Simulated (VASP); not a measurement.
The system is CsTe2O6.

```
Cs Te O
1.0
     0.00000    5.21384    5.21384
     5.21384    0.00000    5.21384
     5.21384    5.21384    0.00000
Cs Te O
2 4 12
Direct
  0.50000 0.50000 0.50000
  0.75000 0.75000 0.75000
  0.62500 0.12500 0.12500
  0.12500 0.62500 0.12500
  0.12500 0.12500 0.62500
  0.12500 0.12500 0.12500
  0.80830 0.19170 0.19170
  0.19170 0.80830 0.80830
  0.19170 0.19170 0.80830
  0.80830 0.80830 0.19170
  0.19170 0.80830 0.19170
  0.80830 0.19170 0.80830
  0.44170 0.05830 0.05830
  0.05830 0.44170 0.44170
  0.05830 0.05830 0.44170
  0.44170 0.44170 0.05830
  0.05830 0.44170 0.05830
  0.44170 0.05830 0.44170
```

The cell comes from a database or a generator and needn't be the stable form of this composition.

Base run:

* Program: VASP 6.6.1
* Functional: r2SCAN
* Potentials or basis: VASP PAW PBE potentials, release 64 (Cs_sv, Te, O)
* Cutoff: 520 eV
* k mesh: 5 × 5 × 5
* Occupations: fermi-dirac, width 0.05 eV
* Spin: no spin polarisation

Its results: band gap on the k mesh 0.16 eV, direct; pressure 0.1 GPa.

Task: The run is repeated on the same cell with these changes: functional from r2SCAN to PBE; further incar settings from LREAL = Auto; ALGO = Normal; EDIFF = 1e-08; NBANDS = 72 to LREAL = Auto; ALGO = Fast; EDIFF = 1e-08; NBANDS = 72. What comes out?

Result: Band gap on the k mesh 0.14 eV, direct; pressure 5.8 GPa.

Caveats: spin-orbit coupling is left out, which moves the levels of the heavy elements; an odd mesh through Γ misses points on the zone boundary, where band edges often lie; the PAW data sets were made with another functional, which shifts forces and pressure a little (some runs).

Timing: of two timed runs behind this (inputs of 18 atoms), the shorter needed 12 min of wall time and the longer 72 min, on one MPI rank of AMD EPYC 7R43 (Zen 3). Launch command: `mpirun -np 1 vasp_std > vasp.out`. The hosts were shared with other jobs, which can slow a run.
